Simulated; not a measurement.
NaMgF3:

```
Mg Na F
1.0
     3.95084    0.00000    0.00000
     0.00000    3.95084    0.00000
     0.00000    0.00000    3.95084
Mg Na F
1 1 3
Direct
  0.50000 0.50000 0.50000
  0.00000 0.00000 0.00000
  0.00000 0.50000 0.50000
  0.50000 0.00000 0.50000
  0.50000 0.50000 0.00000
```

The cell comes from a database or a generator and needn't be the stable form of this composition.

Base run:

| Property | Result |
| --- | --- |
| Program | unnamed code |
| Functional | PBE |
| Potentials or basis | built-in PAW |
| Cutoff | 420 eV (not typed: the program's choice for these potentials) |
| k mesh | 7 × 7 × 7 |
| Occupations | fermi-dirac, width 0.05 eV |
| Spin | no spin polarisation |

Its results: band gap on the k mesh 5.97 eV, indirect (least direct gap 6.37 eV); pressure 0.2 GPa.

Q: The run is repeated on the same cell with these changes: functional from PBE to PBEsol. What comes out?

A: Band gap on the k mesh 5.88 eV, indirect (least direct gap 6.29 eV); pressure -2.3 GPa.

PBEsol binds more tightly than PBE, so the same cell stands under less pressure.

Caveats: the PAW data sets come from PBE, with cores solved anew for the run's functional, which leaves a small shift of forces and pressure (some runs).

A k mesh can miss the band edges.

Wall time of the runs with 5 atoms in the input: PBE band structure, 3 s; PBEsol band structure, 4 s. They ran on 2 threads of AMD EPYC 7R43 (Zen 3). The times give a sense of scale, and aren't a controlled comparison. The hosts were shared, so the times are rough. The program was a development build.
